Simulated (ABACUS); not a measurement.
The system is SbAs.

```xyz
2
Lattice="2.0327 1.1736 3.7166 -2.0327 1.1736 3.7166 0.0000 -2.3472 3.7166" Properties=species:S:1:pos:R:3 pbc="T T T"
Sb    0.0000    0.0000    8.5954
As    0.0000    0.0000    2.5544
```

The cell is a database's computed one.

| Property | Result |
| --- | --- |
| Program | ABACUS 3.10.1 |
| Task | single point |
| Functional | PBE |
| Potentials or basis | PseudoDojo NC SR 0.4.1 PBE standard |
| Cutoff | 1143 eV |
| Density cutoff | 4572 eV |
| Basis | plane waves |
| k mesh | 8 × 8 × 8 |
| Occupations | fermi-dirac, width 0.05 eV |
| Spin | no spin polarisation |

On this cell: pressure 1.2 GPa; largest force 0.183 eV/Å; band gap on the k mesh none (metal or under the smearing width).

The same run follows on a disturbed copy (atoms moved at random, drawn with an rms of 0.05 Å):

```
CELL_PARAMETERS angstrom
2.03271 1.17359 3.71659
-2.03271 1.17359 3.71659
0.00000 -2.34718 3.71659
ATOMIC_POSITIONS crystal
Sb 0.77321 0.74806 0.78539
As 0.22505 0.23383 0.22833
```

What changes?

The energy (extrapolated to zero smearing) moves by +6.8 meV/atom; pressure 1.0 GPa; largest force 0.373 eV/Å; band gap on the k mesh none (metal or under the smearing width).

Forces on the atoms (eV/Å):
```
Sb  -0.281  0.222 -0.106
As   0.281 -0.222  0.106
```

Stress tensor (GPa, compression positive):
```
 1.79 -0.59  1.30
-0.59  0.93 -1.06
 1.30 -1.06  0.20
```

Run times: of two timed runs behind this (PBE single point; inputs of 2 atoms), the shorter took 41 s of wall time and the longer 2.3 min, on 4 MPI ranks of Intel Xeon Platinum 8259CL (Skylake/Cascade Lake). Launch command: `OMP_NUM_THREADS=1 mpirun -np 4 abacus > log`. The hosts were shared with other jobs, which can slow a run.
